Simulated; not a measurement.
# GaP: input, output and frames of a trajectory

The calculation used DFT PBE, scalar-relativistic, plane waves, PAW. Cutoff 420 eV, shifted (0.5, 0.5, 0.5 steps) 2×2×2 k-points, Fermi–Dirac smearing of 0.19 eV. The mesh is coarse. No spin polarisation.

16 atoms, starting at 1.06 times the perfect crystal's volume (space group F-43m); Langevin thermostat at 2200 K (friction 0.02 fs⁻¹), fixed cell; 300 steps of 3 fs. The run is short and not equilibrated.

Self-consistency was reached.

The run took 27 min on 4 threads of Intel(R) Xeon(R) Processor @ 2.70GHz, with other jobs on the host, peak memory 1 GiB.

Command:
```bash
dft run input.yaml --threads 4 --pin off --max-ram 9216MiB --backend cpu --events-out ev --progress --plain --runs-dir out
```

Input:
```yaml
crystal:
  lattice:
    - [-5.6130436555, 0.0, 5.6130436555]
    - [-5.6130436555, -5.6130436555, 0.0]
    - [0.0, -5.6130436555, 5.6130436555]
  atoms:
    - { symbol: Ga, position: [-0.0118664165, 0.4442308611, 0.5379441003] }
    - { symbol: Ga, position: [-0.0074082469, -0.0475293798, 0.5225749094] }
    - { symbol: Ga, position: [-0.0267809763, 0.4806375797, 0.009729636] }
    - { symbol: Ga, position: [-0.0217380197, -0.0735562955, 0.0499822403] }
    - { symbol: Ga, position: [0.4983878647, 0.4349740797, 0.5328422091] }
    - { symbol: Ga, position: [0.4933853592, -0.0508339909, 0.4947425016] }
    - { symbol: Ga, position: [0.5213454906, 0.4444997107, 0.0307206634] }
    - { symbol: Ga, position: [0.4862718255, -0.0643361022, 0.0135917264] }
    - { symbol: P, position: [0.3811436343, 0.3299528758, 0.3961978491] }
    - { symbol: P, position: [0.3820871708, 0.8251000606, 0.3718406029] }
    - { symbol: P, position: [0.3520463444, 0.3534704252, 0.8943266465] }
    - { symbol: P, position: [0.3507748502, 0.8197263771, 0.8806620596] }
    - { symbol: P, position: [0.8835821564, 0.3120984831, 0.3893541481] }
    - { symbol: P, position: [0.8438849522, 0.8289050548, 0.4210032174] }
    - { symbol: P, position: [0.884152367, 0.3141456648, 0.8944435948] }
    - { symbol: P, position: [0.8474451799, 0.8476459905, 0.8920277956] }
basis:
  ecutwfc: 420
kpoints:
  mp_grid: { grid: [2, 2, 2], shift: [0.5, 0.5, 0.5] }
hamiltonian:
  xc: pbe
scf:
  occupations: { method: fermi_dirac, width: 0.1896 }
  lower_state_search: "off"
  convergence: { dr2_threshold: 1.0e-07 }
output:
  forces: true
  stress: true
md:
  timestep: 3.0
  n_steps: 300
  ensemble: nvt_langevin
  temperature: 2200.0
  initial_velocities: maxwell_boltzmann
  seed: 8872
  friction: 0.02
```

Output (its end):
```
...
md step   300: t =   900.00 fs T =  1172.4 K  F+E_penalty+E_count = -36309.11710370 eV  E_kin = 2.424670 eV  P_inst = 0.6097 GPa (7 SCF iters)
SCF converged after 7 iterations
Free energy (F): -36309.117104 eV
Harris-Foulkes:  -36309.117104 eV  (|F-HF|=9.82e-10)
Internal energy: -36308.707572 eV  (E = F + TS)
E sigma→0 (E₀):  -36308.912338 eV
Entropy (-TS):   -0.409532 eV (-25.596 meV/atom)
Fermi energy:    6.668146 eV
--- Per-component energies (eV) ---
  E_band       = -600.871776
  E_kinetic    = 1471.315026
  E_local      = -18289.016264  (includes V_loc(G=0)·N_el)
  E_nonlocal   = 3666.134119
  E_hartree    = 8415.981761
  E_xc         = -1036.635583
  E_vxc        = -938.804910  (∫ρ·V_xc dr)
  E_paw        = -20460.905568  (= ΣΔE_a)
  E_vpaw       = -3342.461925  (= ΣTr[D̂ρ^β])
  E_aug_tail   = -0.000895  (compensation charges beyond the density's cutoff)
  E_ewald      = -10075.580169
  E_smearing   = -0.409532  (= −TS)
  E_closure    = -0.000000  (closes the sum)
  Σ components = -36309.117104   (vs F -36309.117104, Δ=0.00e0)
--- Forces (eV/Å), atoms counted from 1 ---
  atom   1  Ga     0.39519193     0.02902323     1.40054144
  atom   2  Ga     0.83195606    -1.93497013    -0.94903656
  atom   3  Ga     1.30428504     0.41467049    -0.64221831
  atom   4  Ga    -0.79506928    -1.07458569     0.31052315
  atom   5  Ga    -0.63005105    -0.35143401     0.62966242
  atom   6  Ga    -0.50481129     0.79626821     0.71517995
  atom   7  Ga    -1.26670383    -1.80378737     1.90273146
  atom   8  Ga     1.58705426    -2.21000871    -2.11367388
  atom   9  P     -1.30178411     0.36266996    -0.73630140
  atom  10  P     -0.06715522     1.67612766     2.09624725
  atom  11  P      0.66812627     2.59252988    -1.73932197
  atom  12  P      0.15655368    -1.28525989     0.33275161
  atom  13  P      1.08365498    -0.90704011    -0.61360119
  atom  14  P      1.04726096     0.60886988    -1.26040855
  atom  15  P     -0.61008252     0.04070619    -0.15295965
  atom  16  P     -1.89840023     3.04624310     0.81984823
  max |Σ_I F_I| component: 3.60e-5 eV/Å
--- Stress (GPa, compression-positive) ---
        0.760742       0.137887      -1.309774
        0.137887      -2.473359      -0.033003
       -1.309774      -0.033003       1.345056
  P = ⅓ Tr σ = -0.1225 GPa (-1.225 kbar)
--- MD trajectory: 300 steps, t = 0.0 → 900.0 fs ---
  final state: T = 1172.4 K   F+E_penalty+E_count = -36309.11710370 eV   E_kin = 2.424670 eV
```

Frames along the run (Å, eV/Å; dE is the potential energy from the first frame):

```xyz
16
Lattice="-5.613 0.000 5.613 -5.613 -5.613 0.000 0.000 -5.613 5.613" Properties=species:S:1:pos:R:3:forces:R:3 pbc="T T T" time_fs=0.00 dE_eV=0.0000 T_K=2062
Ga   -2.427   -5.513    2.953   -0.604    0.878   -0.641
Ga    0.308   -2.666    2.892   -0.257    0.583    0.213
Ga   -2.548   -2.752   -0.096    0.034    0.543    0.890
Ga    0.535    0.132    0.159   -0.691   -0.047   -0.083
Ga   -5.239   -5.432    5.788   -0.776   -0.257    0.238
Ga   -2.484   -2.492    5.546    0.236   -1.359   -0.116
Ga   -5.421   -2.667    3.099    0.497    0.157   -1.477
Ga   -2.368    0.285    2.806   -0.442   -0.504   -1.577
P    -3.991   -4.076    4.363    0.973    0.178   -0.509
P    -6.776   -6.718    4.232    1.364   -0.210    0.094
P    -3.960   -7.004    6.996    0.445    0.383    1.005
P    -6.570   -9.544    6.912   -0.399   -0.233    0.886
P    -6.711   -3.937    7.145   -0.447   -1.128   -0.570
P    -9.389   -7.016    7.100   -0.472    1.200    0.784
P    -6.726   -6.784    9.983    0.488   -0.474    0.548
P    -9.515   -9.765    9.764    0.053    0.291    0.316
16
Lattice="-5.613 0.000 5.613 -5.613 -5.613 0.000 0.000 -5.613 5.613" Properties=species:S:1:pos:R:3:forces:R:3 pbc="T T T" time_fs=75.00 dE_eV=2.1834 T_K=2301
Ga   -2.353   -5.245    2.845   -2.565   -1.281    0.655
Ga    0.220   -2.433    3.079    1.452   -0.730   -0.507
Ga   -2.347   -2.820    0.063   -0.150    0.722    0.592
Ga    0.332   -0.061    0.125    0.455    0.350    0.083
Ga   -5.094   -5.501    5.959   -0.559    0.740   -1.214
Ga   -2.442   -2.562    5.352   -3.034   -3.509    2.009
Ga   -5.396   -2.511    2.726   -1.793   -0.993    0.604
Ga   -2.424    0.209    2.815   -1.066    0.271    2.025
P    -4.116   -3.968    4.100    1.047   -0.547    0.792
P    -6.792   -6.804    4.464    2.729    3.341   -1.797
P    -3.846   -6.860    7.313    1.125   -0.665   -1.393
P    -6.953   -9.843    6.886    2.080    1.369   -0.507
P    -6.519   -4.090    7.317    0.698    1.713   -1.792
P    -9.190   -7.100    7.142   -1.716    1.559    0.272
P    -6.880   -6.757    9.842    1.323   -1.130    0.725
P    -9.579   -9.544   10.054   -0.026   -1.211   -0.547
16
Lattice="-5.613 0.000 5.613 -5.613 -5.613 0.000 0.000 -5.613 5.613" Properties=species:S:1:pos:R:3:forces:R:3 pbc="T T T" time_fs=150.00 dE_eV=3.7501 T_K=1683
Ga   -2.566   -5.530    3.168   -1.839    1.393   -0.972
Ga    0.564   -2.636    3.133   -2.073    0.833   -1.130
Ga   -2.564   -2.805    0.014    0.539    0.807    4.431
Ga    0.236    0.249   -0.024    1.342   -1.380   -0.438
Ga   -5.116   -5.243    5.816   -1.435    0.369    2.629
Ga   -2.453   -2.574    5.772   -0.987    0.797   -0.929
Ga   -5.730   -2.284    2.705    1.130   -1.782   -0.317
Ga   -2.431    0.050    2.952    1.114    0.147   -0.057
P    -4.358   -3.876    4.393    2.956    2.122   -2.107
P    -6.249   -6.547    4.457   -2.912   -2.504   -1.323
P    -3.980   -6.700    7.135    0.651   -1.222    0.498
P    -6.737   -9.783    6.840   -1.175    1.511    2.205
P    -6.968   -4.007    7.336    1.502   -0.129    0.307
P    -9.688   -6.774    7.228    1.345   -0.030   -0.755
P    -7.001   -7.038   10.040    2.019    2.365   -0.599
P    -9.284   -9.591    9.911   -2.177   -3.294   -1.442
16
Lattice="-5.613 0.000 5.613 -5.613 -5.613 0.000 0.000 -5.613 5.613" Properties=species:S:1:pos:R:3:forces:R:3 pbc="T T T" time_fs=225.00 dE_eV=4.2688 T_K=2340
Ga   -2.995   -5.231    3.339    1.409    0.498   -0.197
Ga    0.468   -2.623    3.097    0.975   -0.173    0.267
Ga   -2.877   -2.966    0.932    0.919   -0.891   -2.518
Ga    0.025    0.298    0.069    0.234   -0.538   -0.145
Ga   -4.910   -4.839    5.882   -0.835   -0.042   -0.446
Ga   -2.357   -2.084    5.959   -0.307    0.317   -0.558
Ga   -5.615   -2.445    2.967   -0.628    1.944   -0.073
Ga   -2.015   -0.121    2.863   -0.615    0.228    0.368
P    -3.938   -3.219    4.270    1.145   -1.363    1.238
P    -6.090   -6.757    4.681   -1.147    0.578   -0.647
P    -3.970   -6.706    7.037    0.061    0.644    1.791
P    -6.785   -9.384    7.113   -0.054   -1.375    0.091
P    -6.580   -3.910    7.407   -0.202   -0.671    0.389
P    -9.571   -6.530    7.328   -0.979   -0.665   -0.506
P    -7.141   -6.687   10.066    0.418   -0.715    0.616
P    -9.202  -10.429   10.176   -0.392    2.224    0.331
16
Lattice="-5.613 0.000 5.613 -5.613 -5.613 0.000 0.000 -5.613 5.613" Properties=species:S:1:pos:R:3:forces:R:3 pbc="T T T" time_fs=300.00 dE_eV=4.8922 T_K=1853
Ga   -2.676   -5.407    3.302    0.156    0.499   -0.667
Ga    0.779   -2.837    2.827   -1.098   -0.400    1.002
Ga   -3.085   -3.252    0.928    0.442    0.193   -1.242
Ga    0.018    0.268    0.071    0.098    0.106   -0.212
Ga   -4.818   -4.951    5.978   -1.105   -1.345   -0.350
Ga   -2.160   -2.208    5.967   -0.110    0.290   -0.047
Ga   -5.601   -2.036    3.035   -1.529   -1.441    2.351
Ga   -2.138   -0.080    2.844   -0.087    0.286    0.567
P    -3.544   -3.606    4.657   -0.735    0.208   -0.865
P    -6.270   -6.711    4.264    0.763   -0.644    1.204
P    -3.964   -6.875    7.495    1.494    1.499   -1.998
P    -6.637   -9.424    7.472    0.157   -0.092   -1.457
P    -6.670   -4.149    7.275    0.506   -0.158    1.150
P    -9.924   -6.478    7.433    1.570    0.116   -0.802
P    -7.326   -7.058   10.205    1.510    0.273    0.639
P    -8.909   -9.744    9.840   -2.033    0.611    0.726
16
Lattice="-5.613 0.000 5.613 -5.613 -5.613 0.000 0.000 -5.613 5.613" Properties=species:S:1:pos:R:3:forces:R:3 pbc="T T T" time_fs=375.00 dE_eV=3.0208 T_K=2460
Ga   -2.310   -5.610    3.241   -0.846    0.523   -1.002
Ga    0.444   -2.668    3.340   -0.042    0.287   -1.516
Ga   -2.579   -2.892    0.714    0.578   -0.156   -0.404
Ga    0.132    0.658    0.071   -0.968   -2.471    1.840
Ga   -4.653   -5.273    5.973   -0.670   -0.532    0.072
Ga   -2.093   -2.332    6.193   -0.627   -0.275   -0.771
Ga   -5.649   -2.397    3.454    1.369   -0.923    0.351
Ga   -2.352   -0.026    3.099    0.603    0.606    0.792
P    -3.366   -3.866    4.619   -0.652    0.221   -0.271
P    -6.309   -6.635    4.637   -0.273   -0.346    0.144
P    -3.819   -7.173    7.734   -0.679    1.443   -0.515
P    -6.486   -9.601    7.432   -1.402    0.726    1.681
P    -6.471   -4.206    7.215    0.342   -0.004    1.913
P    -9.574   -6.901    7.211    0.678    0.555    1.362
P    -6.846   -6.739   10.694   -0.225   -0.809   -1.304
P    -9.455   -9.742   10.314    2.813    1.155   -2.374
16
Lattice="-5.613 0.000 5.613 -5.613 -5.613 0.000 0.000 -5.613 5.613" Properties=species:S:1:pos:R:3:forces:R:3 pbc="T T T" time_fs=450.00 dE_eV=4.5007 T_K=1600
Ga   -1.957   -5.612    3.322    0.628    0.626    1.316
Ga    0.331   -2.034    3.235    0.116   -2.553    0.993
Ga   -2.191   -2.727    0.868   -1.411    1.264   -1.141
Ga    0.377    0.546    0.537    0.837    0.968    0.003
Ga   -4.616   -5.216    5.978   -0.730    0.747    0.282
Ga   -2.432   -2.417    6.354   -0.386    1.508   -0.161
Ga   -5.241   -3.091    3.633   -1.449    2.062   -1.176
Ga   -2.232   -0.061    3.481   -1.436    0.806    0.146
P    -3.333   -3.647    4.648    0.443   -2.116   -0.441
P    -6.323   -6.762    5.029   -1.004    1.096    0.209
P    -3.761   -6.694    7.472    0.732   -1.670    1.837
P    -7.100   -9.553    7.674    3.198   -1.014    1.032
P    -6.258   -3.855    7.657    0.448   -1.381    0.196
P    -9.401   -6.533    7.729    1.350    1.567   -1.883
P    -6.220   -6.990   10.869   -0.854    0.141   -2.032
P    -9.131   -9.056   10.203   -0.481   -2.051    0.821
16
Lattice="-5.613 0.000 5.613 -5.613 -5.613 0.000 0.000 -5.613 5.613" Properties=species:S:1:pos:R:3:forces:R:3 pbc="T T T" time_fs=525.00 dE_eV=3.8717 T_K=2428
Ga   -1.801   -5.648    3.251    0.368    1.521   -0.299
Ga    0.629   -2.526    3.309    0.676    1.487    0.721
Ga   -2.296   -2.437    0.833    0.877   -0.639   -0.032
Ga    0.620    0.536    0.349   -1.929   -0.445    1.988
Ga   -4.398   -5.165    6.091   -1.167   -0.614    0.369
Ga   -2.249   -2.354    6.320    1.118   -0.655   -0.272
Ga   -4.997   -2.636    3.474   -1.366   -1.962    0.610
Ga   -2.427   -0.196    3.744    2.140    2.491    0.975
P    -3.182   -4.094    4.535    0.024    1.969    0.359
P    -6.127   -6.559    4.912   -0.550   -1.468   -0.118
P    -3.769   -6.760    7.935    0.257   -0.324   -2.574
P    -6.495   -9.924    7.734   -0.392    1.864    0.239
P    -5.913   -4.010    7.474   -2.046    0.352    0.059
P    -9.089   -6.124    7.400   -0.093   -3.049    0.501
P    -6.352   -6.687   10.623    0.109   -1.782   -0.648
P    -9.250   -9.424   10.518    1.974    1.252   -1.879
16
Lattice="-5.613 0.000 5.613 -5.613 -5.613 0.000 0.000 -5.613 5.613" Properties=species:S:1:pos:R:3:forces:R:3 pbc="T T T" time_fs=600.00 dE_eV=1.2242 T_K=2241
Ga   -1.863   -5.464    3.035   -0.424   -0.139    1.460
Ga    0.709   -2.416    3.137    0.177   -1.833    0.540
Ga   -2.036   -2.521    0.644   -0.945    0.773   -1.360
Ga    0.587    0.419    0.452    0.507   -0.621    0.250
Ga   -4.601   -5.489    6.175   -0.642    0.344    0.062
Ga   -1.998   -2.480    6.230   -0.570   -0.898   -0.827
Ga   -4.848   -2.912    3.319   -0.484    1.294    0.312
Ga   -1.965    0.240    3.564   -0.736   -2.280    1.022
P    -3.477   -4.196    4.655    2.019    0.657   -0.076
P    -6.008   -6.843    4.843   -1.347   -0.061   -0.168
P    -3.509   -6.744    7.786    0.842   -1.352   -0.122
P    -6.565   -9.724    7.735    2.189    1.641   -2.356
P    -6.236   -3.989    7.261    0.971   -0.168    1.339
P    -9.126   -6.769    7.456    0.396    1.069   -0.636
P    -6.124   -6.814   10.349   -0.998   -0.352   -0.586
P    -9.051   -9.662   10.266   -0.954    1.926    1.145
16
Lattice="-5.613 0.000 5.613 -5.613 -5.613 0.000 0.000 -5.613 5.613" Properties=species:S:1:pos:R:3:forces:R:3 pbc="T T T" time_fs=675.00 dE_eV=3.6902 T_K=1503
Ga   -2.237   -5.751    3.307    0.543    0.140   -0.110
Ga    0.254   -2.750    2.865    2.080    0.727    1.753
Ga   -1.784   -2.626   -0.129   -1.056   -2.077    0.321
Ga    0.695    0.162    0.700    0.848    1.692   -0.206
Ga   -4.575   -5.424    6.195   -0.770   -0.363    0.175
Ga   -1.975   -2.772    5.930    1.662    1.598    1.503
Ga   -4.293   -2.277    3.037   -1.367   -1.531    0.841
Ga   -1.993   -0.019    3.366    1.726    0.950   -0.083
P    -3.225   -4.081    4.783   -1.962   -1.214   -2.387
P    -6.105   -6.947    4.654    0.070    0.321    0.425
P    -2.709   -6.940    7.268   -1.822    0.591   -0.975
P    -6.108   -9.429    7.498    0.173   -0.319    0.940
P    -6.634   -4.144    7.428   -0.139   -1.987   -1.907
P    -9.292   -7.118    7.303    1.284    0.188    1.102
P    -5.842   -6.754   10.364   -0.784   -0.489   -2.887
P    -9.257  -10.018    9.870   -0.486    1.773    1.494
16
Lattice="-5.613 0.000 5.613 -5.613 -5.613 0.000 0.000 -5.613 5.613" Properties=species:S:1:pos:R:3:forces:R:3 pbc="T T T" time_fs=750.00 dE_eV=3.5735 T_K=1614
Ga   -2.135   -5.792    3.451    0.611    0.262   -1.450
Ga    0.501   -2.795    3.122    2.227   -0.024   -0.555
Ga   -1.593   -2.595   -0.093   -0.355   -0.776    1.260
Ga    0.788    0.552    0.479   -0.068   -1.526    1.802
Ga   -4.810   -5.586    6.130    0.831    0.973   -0.343
Ga   -1.837   -2.654    5.839   -1.062   -0.374    1.103
Ga   -4.255   -2.231    3.047   -0.533   -2.253    0.534
Ga   -1.606    0.105    3.252   -3.764   -1.123    0.426
P    -3.319   -4.121    4.615   -0.235    0.440   -0.154
P    -6.046   -6.836    4.505    0.211   -1.001    1.740
P    -3.025   -6.856    7.058    0.632    0.747    0.531
P    -6.409   -9.617    7.712    3.010    3.506   -3.077
P    -6.274   -4.220    7.373   -1.040   -0.328   -0.395
P    -9.032   -7.049    7.359   -0.247    0.839    0.350
P    -5.647   -6.734   10.133   -1.576    0.689    0.129
P    -9.164   -9.430   10.372    1.359   -0.050   -1.898
16
Lattice="-5.613 0.000 5.613 -5.613 -5.613 0.000 0.000 -5.613 5.613" Properties=species:S:1:pos:R:3:forces:R:3 pbc="T T T" time_fs=825.00 dE_eV=4.1045 T_K=1551
Ga   -1.583   -5.999    2.970   -1.504    0.620   -0.421
Ga    0.734   -2.565    2.856   -0.282    0.697    2.733
Ga   -1.710   -2.964    0.257   -2.404    1.465   -1.180
Ga    0.768    0.441    0.424   -0.501    1.074   -0.735
Ga   -4.684   -5.355    6.075   -0.804   -0.295   -0.925
Ga   -2.275   -2.859    6.096    1.198   -0.342   -0.803
Ga   -4.137   -2.369    3.630   -1.028   -0.363   -1.282
Ga   -2.058    0.008    3.504    0.604    0.120   -1.655
P    -3.210   -4.481    4.437    0.105    1.328    0.333
P    -6.236   -6.911    4.821    0.021   -0.342   -0.643
P    -3.227   -6.718    7.162    1.238   -1.285    1.995
P    -5.974   -9.133    7.336   -0.208   -0.825    0.720
P    -6.173   -4.027    7.392    0.067   -2.388    0.601
P    -9.311   -6.880    7.119    2.223    0.807    0.173
P    -6.114   -6.916   10.411    1.635    0.360   -0.461
P    -8.908   -9.428    9.828   -0.361   -0.631    1.550
16
Lattice="-5.613 0.000 5.613 -5.613 -5.613 0.000 0.000 -5.613 5.613" Properties=species:S:1:pos:R:3:forces:R:3 pbc="T T T" time_fs=900.00 dE_eV=5.9061 T_K=1172
Ga   -1.454   -6.263    2.612    0.395    0.029    1.401
Ga    0.622   -2.465    3.189    0.832   -1.935   -0.949
Ga   -2.153   -2.856    0.511    1.304    0.415   -0.642
Ga    0.968    0.556    0.601   -0.795   -1.075    0.311
Ga   -4.512   -5.418    6.012   -0.630   -0.351    0.630
Ga   -1.944   -3.151    6.005   -0.505    0.796    0.715
Ga   -4.216   -2.549    3.606   -1.267   -1.804    1.903
Ga   -1.977    0.050    3.764    1.587   -2.210   -2.114
P    -2.813   -4.609    4.545   -1.302    0.363   -0.736
P    -6.201   -7.103    4.699   -0.067    1.676    2.096
P    -3.123   -7.040    7.710    0.668    2.593   -1.739
P    -5.614   -8.339    7.172    0.157   -1.285    0.333
P    -6.291   -4.102    7.493    1.084   -0.907   -0.614
P    -9.165   -7.043    7.401    1.047    0.609   -1.260
P    -5.908   -6.923   10.443   -0.610    0.041   -0.153
P    -8.950   -9.781   10.127   -1.898    3.046    0.820
```